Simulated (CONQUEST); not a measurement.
GaAs under changes of volume

One of the cells (22.742 Å³/atom); the others are scaled copies at fixed shape and fractional positions:

```
CELL_PARAMETERS angstrom
3.99359 0.00000 0.00000
0.00000 6.58611 0.00000
0.00000 0.00000 6.91710
ATOMIC_POSITIONS crystal
As 0.00000 0.87402 0.33333
As 0.50000 0.87402 0.83333
As 0.00000 0.37402 0.66667
As 0.50000 0.37402 0.16667
Ga 0.00000 0.49998 0.33333
Ga 0.50000 0.49998 0.83333
Ga 0.00000 0.99998 0.66667
Ga 0.50000 0.99998 0.16667
```

Measurements of this composition are mostly on another form, of space group No. 216.

| Property | Result |
| --- | --- |
| Program | CONQUEST 1.3 |
| Functional | PBE |
| Potentials or basis | PseudoDojo NC PBE, SZ, grid of 40 × 64 × 72 points |
| k mesh | 7 × 4 × 4 |
| Occupations | fermi-dirac, width 0.05 eV |
| Spin | no spin polarisation |

| volume (Å³/atom) | energy over the lowest point (meV/atom) | pressure (GPa) | gap on the mesh (eV) |
| --- | --- | --- | --- |
| 21.377 | 134.00 | 13.6 | 1.32 |
| 21.832 | ? | ? | ? |
| 22.287 | 69.15 | 9.3 | 0.93 |
| 22.742 | 45.28 | 7.5 | 0.74 |
| 23.197 | 26.16 | 6.0 | 0.56 |
| 23.652 | 11.14 | 4.6 | 0.39 |
| 24.106 | 0.00 | 3.3 | 0.23 |

Problem. What does the run at 21.832 Å³/atom give?

Solution. Energy over the lowest point 98.54 meV/atom; pressure 11.4 GPa; gap on the mesh 1.12 eV.

Worked out: A Birch-Murnaghan fit of order 3 (a polynomial in V^(-2/3)) to the other rows has no minimum within the range. It gives 98.51 meV/atom at 21.832 Å³/atom, against the run's 98.54, and -dE/dV = 11.4 GPa, against 11.4. A straight line through the other rows of the gap, of slope -9.1 eV per unit of ln V, gives 1.12 eV, against the run's 1.12.

Energies are extrapolated to zero smearing.

Caveats: the atomic basis is small; an odd mesh through Γ misses points on the zone boundary, where band edges often lie; the basis of atomic orbitals isn't converged, which shifts pressures, moduli and gaps; the real-space grid is too coarse here: the forces don't sum to zero and aren't listed, and the energy moves when atoms move against the grid (some runs). Spin-orbit coupling on As, Ga is left out.

Cost: 7 timed runs behind this (PBE equation of state) took 25 to 28 s of wall time each (median 26 s), on one thread of Intel Xeon Gold 6455B (Sapphire Rapids). Launch command: `Conquest`. The hosts were shared, so the times are rough.
